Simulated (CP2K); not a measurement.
The system is HgF2.

```
CELL_PARAMETERS angstrom
3.91737 0.00000 0.00000
1.95869 3.39254 0.00000
1.95869 1.13085 3.19852
ATOMIC_POSITIONS crystal
Hg 0.00000 0.00000 0.00000
F 0.75000 0.75000 0.75000
F 0.25000 0.25000 0.25000
```

Base run:

| Property | Result |
| --- | --- |
| Program | CP2K 2026.2 |
| Functional | PBEsol |
| Potentials or basis | POTENTIAL_UZH Hg GTH-PBE-q12, F GTH-PBE-q7; TZVP-MOLOPT-PBE-GTH basis |
| Density cutoff | 10204 eV |
| k mesh | 8 × 8 × 8 |
| Occupations | fermi-dirac, width 0.1 eV |
| Spin | no spin polarisation |

Its results: band gap on the k mesh 0.68 eV, direct.

The run is repeated on the same cell with these changes: functional from PBEsol to TB-mBJ; density cutoff from 10204 eV to 14966 eV; cutoff of the grids from 750 Ry to 1100 Ry. What comes out?

Band gap on the k mesh none (metal or under the smearing width).

Caveats: spin-orbit coupling is left out, which moves the levels of the heavy elements; the basis of atomic orbitals isn't converged, which shifts pressures, moduli and gaps; this is a model potential without an energy functional, so only levels have meaning (some runs).

Wall times with 3 atoms in the input: PBEsol band structure, 45 s; TB-mBJ band structure, 2.5 min. They ran on one thread of Arm Neoverse V2. Launch command: `OMP_NUM_THREADS=1 cp2k.psmp -i hgf2_bands.inp -o hgf2_bands.out`. The times give a sense of scale, and aren't a controlled comparison. The hosts were shared with other jobs, which can slow a run.
